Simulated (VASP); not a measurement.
# GaIr in VASP: convergence with k mesh

Input of the first run (k mesh 2 × 2 × 2); the others differ in this setting and in those tied to it:

File INCAR:

```
SYSTEM = GaIr
PREC = Accurate
ENCUT = 520
EDIFF = 1E-7
ISMEAR = 1
SIGMA = 0.1
LREAL = .False.
LASPH = .True.
NELM = 80
ALGO = Normal
ISIF = 2
LWAVE = .False.
LCHARG = .False.
GGA = PS
```

KPOINTS

```
Automatic mesh
0
Gamma
  2 2 2
  0 0 0
```

Contents of POSCAR:

```
GaIr
1.0
    3.0040000000      0.0000000000      0.0000000000
    0.0000000000      3.0040000000      0.0000000000
    0.0000000000      0.0000000000      3.0040000000
Ir Ga
1 1
Direct
    0.5000000000      0.5000000000      0.5000000000
    0.0000000000      0.0000000000      0.0000000000
```

Potentials or basis: VASP PAW PBE potentials, release 64 (Ir, Ga_d).

The run is started by

```sh
$ cat potpaw_PBE.64/Ir/POTCAR potpaw_PBE.64/Ga_d/POTCAR > POTCAR
$ mpirun -np 1 vasp_std > vasp.out
```

Hardware: 1 thread of AMD EPYC 7R13 Processor (Zen 3), with other jobs on the host.

Question: The values tried are 2 × 2 × 2, 3 × 3 × 3, 4 × 4 × 4, 5 × 5 × 5, 6 × 6 × 6, 8 × 8 × 8, 10 × 10 × 10, 12 × 12 × 12, 14 × 14 × 14, loosest first. From which on does the pressure stay within 0.1 GPa of the tightest run that finished?

Answer: From 12 × 12 × 12 on.

```
      k mesh  energy less the tightest run, at zero smearing (meV/atom)  pressure (GPa)  gap on the mesh (eV)  SCF cycles  CPU time (s)  peak memory (GiB)
   2 × 2 × 2                                                     520.37           16.56                 0.000          12           8.5                0.1
   3 × 3 × 3                                                    -109.50            2.75                 1.500          13           5.8                0.1
   4 × 4 × 4                                                     101.77            7.26                 0.000          13           9.6                0.1
   5 × 5 × 5                                                      -4.39            5.40                 0.186          14            11                0.1
   6 × 6 × 6                                                       3.13            4.77                 0.000          13            12               0.11
   8 × 8 × 8                                                       4.92            5.00                 0.000          13            16               0.11
10 × 10 × 10                                                       0.48            4.43                 0.000          13            30               0.12
12 × 12 × 12                                                       0.62            4.61                 0.000          13            43               0.13
14 × 14 × 14                                                       0.00            4.54                 0.000          13            50               0.14
```

Against the tightest run, the energy stays within 1 meV/atom from 10 × 10 × 10 on; the gap on the mesh stays within 0.01 eV from 6 × 6 × 6 on. Meshes of other sizes hit other points, so gaps and Fermi surfaces needn't settle smoothly. The tightest run that finished is the yardstick and may itself not be fully converged.

Caveat, for the tightest run too: the PAW data sets were made with another functional, which shifts forces and pressure a little. Spin-orbit coupling is left out, which matters for the levels of Ir.
